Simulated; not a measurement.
## VH₂: strain energy, fitted

VH₂, Fm-3m, a = 4.210 Å. The structure is a COD entry; whether it is the stable form wasn't checked. The program: PBE, PAW, 420 eV, Γ-centred 12×12×8 mesh on 6 atoms, Gaussian smearing 0.10 eV; no spin polarisation. Series: uniaxial strain along c, with a, b and atoms relaxed; x is the strain in per cent. The axes a, b, c are those of the computed cell (2.977, 2.977, 4.210 Å), along [1 1 0], [-1 1 0], [0 0 1] of the cell named above. y is the free energy over the unstrained cell, V0 = 6.219 Å³/atom.

| x (%) | y (meV/atom) |
| --- | --- |
| -3.0 | 3.94 |
| -2.0 | 1.74 |
| -1.0 | 0.43 |
| 0.0 | 0.00 |
| 1.0 | 0.46 |
| 2.0 | 1.76 |
| 3.0 | ? |

Problem. Fit y = c2 x² + c3 x³ to the other rows, turn c2 into a modulus, and predict the missing energy.

Solution. Least squares on the rows shown. y = 0.4391 x² + 0.0005839 x³. In eV per unit strain² c2 is 4.391; this is Young's modulus along the axis (E = ½ Y V0 ε²): 2 × 4.391 × 160.2 / (6.219) = 226 GPa. At x = 3.0 the fit asked for gives 3.97 meV/atom. The run gave 3.90 meV/atom, so the fit is 0.07 meV/atom too high, a small miss on the scale of the series.

Wall time of the runs with 6 atoms in the input, where recorded: PBE single point, 5.2 s; PBE cell relaxation (6 runs), 31 to 35 s each. They ran on one thread (processor not recorded). Each time covers all that its run computed. The program was a development build.
